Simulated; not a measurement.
The calculation used DFT PBE+D3(BJ), scalar-relativistic, plane waves, PAW.

Plane waves to 420 eV, a k mesh through Γ of 6×6×8 on the computed 12-atom cell and Gaussian smearing (0.05 eV); no spin polarisation.

```xyz
12
Lattice="6.1888 0.0179 -0.0144 0.0179 6.1123 -0.0181 -2.0597 -0.0201 4.7314" Properties=species:S:1:pos:R:3 pbc="T T T"
Cu    5.4628    2.3858    0.9433
Cu   -0.3211    5.4401    1.3529
Cu   -1.3159    3.7244    3.7556
Cu    4.4680    0.6700    3.3460
Cl    2.5769    0.4536    4.1121
Cl    0.6546    3.4928    2.9413
Cl    1.5701    5.6565    0.5868
Cl    3.4924    2.6174    1.7575
O    -0.3073    0.9464    2.1275
O     5.4849    3.9786    0.1799
O     4.4542    5.1638    2.5714
O    -1.3379    2.1315    4.5190
```

(1) Is this geometry at equilibrium? Which atom feels the largest force?

(2) Give all forces and the stress.

Results:

(1) It isn't. Atom 5 (Cl) feels (-2.10, -0.29, 0.17) eV/Å, 2.128 eV/Å in size, and symmetry-related atoms feel the same size.

(2)
```csv
atom,Fx,Fy,Fz
Cu1,0.212,-0.842,0.648
Cu2,-1.341,-1.325,0.215
Cu3,-0.212,0.842,-0.648
Cu4,1.341,1.325,-0.215
Cl5,-2.101,-0.289,0.173
Cl6,0.622,-0.086,0.219
Cl7,2.101,0.289,-0.173
Cl8,-0.622,0.086,-0.219
O9,0.088,0.552,0.755
O10,-0.544,1.253,-0.482
O11,-0.088,-0.552,-0.755
O12,0.544,-1.253,0.482
```
Stress (GPa, compression positive):
```
 9.52 -0.18 -2.61
-0.18 11.00 -0.48
-2.61 -0.48  8.42
```

Cost: 1 run of about 1.3 core-minutes, on Intel Xeon 6975P-C (Granite Rapids) (shared hosts).